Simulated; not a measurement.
Crystal: TaAs2.

```
CELL_PARAMETERS angstrom
4.68375 -1.70995 0.00000
4.68375 1.70995 0.00000
-3.87457 0.00000 6.77027
ATOMIC_POSITIONS crystal
Ta 0.15749 0.15749 0.19616
Ta 0.84251 0.84251 0.80384
As 0.40565 0.40565 0.10592
As 0.59435 0.59435 0.89408
As 0.86025 0.86025 0.47216
As 0.13975 0.13975 0.52784
```

The cell is a database's computed one.

- Program: an electronic-structure code
- Task: single point
- Functional: PBE
- Potentials or basis: built-in PAW
- Cutoff: 420 eV (not typed: the program's choice for these potentials)
- k mesh: 8 × 8 × 4
- Occupations: fermi-dirac, width 0.05 eV
- Spin: no spin polarisation

On this cell: pressure 2.1 GPa; largest force 0.205 eV/Å; band gap on the k mesh none (metal or under the smearing width).

The same run follows on a disturbed copy (atoms moved at random, drawn with an rms of 0.05 Å):

```
Ta As
1.0
     4.68375   -1.70995    0.00000
     4.68375    1.70995    0.00000
    -3.87457    0.00000    6.77027
Ta As
2 4
Cartesian
  0.6755 -0.0186 1.3242
  4.7455 -0.0126 5.4142
  3.3652 0.0149 0.7005
  2.0884 0.0318 5.9700
  6.2242 -0.0681 3.2176
  -0.7357 0.0165 3.5513
```

**Question.** What changes?

**Answer.** The energy (extrapolated to zero smearing) moves by +9.9 meV/atom; pressure 1.8 GPa; largest force 0.718 eV/Å; band gap on the k mesh none (metal or under the smearing width).

Forces in eV/Å, atoms in the order of the input:
```
Ta   0.519  0.142 -0.475
Ta   0.203  0.333  0.331
As  -0.261 -0.230  0.076
As  -0.186 -0.347  0.516
As  -0.151  0.326 -0.477
As  -0.124 -0.225  0.029
```

Stress tensor (GPa, compression positive):
```
 3.26  0.39 -0.10
 0.39  0.55  0.39
-0.10  0.39  1.69
```

Of two timed runs behind this (PBE single point; inputs of 6 atoms), the shorter took 12 s of wall time and the longer 33 s, on 2 threads of Arm Neoverse V1. Launch command: `dft run input.yaml --threads 2 --pin off --max-ram 5120MiB --backend cpu --events-out ev --progress --plain --runs-dir out`. The hosts were shared, so the times are rough. The program was a development build.
